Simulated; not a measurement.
**NbW: equation of state with PBEsol**

NbW:

```
W Nb
1.0
     1.61743   -2.27363    0.00000
     1.61743    2.27363    0.00000
     0.00000    0.00000    4.59849
W Nb
1 1
Direct
  0.50000 0.50000 0.50000
  0.00000 0.00000 0.00000
```

The cell comes from a database or a generator and needn't be the stable form of this composition.

```json
{
  "Program": "unnamed code",
  "Task": "equation of state",
  "Functional": "PBEsol",
  "Potentials or basis": "all-electron LAPW, scalar-relativistic",
  "Basis error allowed": "0.0005 eV/atom",
  "k mesh": "10 × 10 × 6",
  "Occupations": "fermi-dirac, width 0.05 eV",
  "Spin": "no spin polarisation"
}
```

```
Equilibrium volume                        : 16.43 Å³/atom
Bulk modulus at fixed shape and positions : 250 GPa
Pressure derivative of the bulk modulus   : 4.1
```

Energy against volume, from the lowest point:
```tsv
volume (Å³/atom)	energy (meV/atom)
15.896	13.65
16.234	1.05
16.572	0.00
16.911	9.36
17.249	28.08
17.587	55.23
17.925	89.98
```

All runs of the series together: 8.4 min on 1 thread of Arm Neoverse V1 (shared host).

Caveat: the cell was scaled at fixed shape and fractional positions, which overstates the stiffness of a crystal with free parameters, most of all of layers and chains. The run has no spin-orbit coupling, so splittings on W are missing.
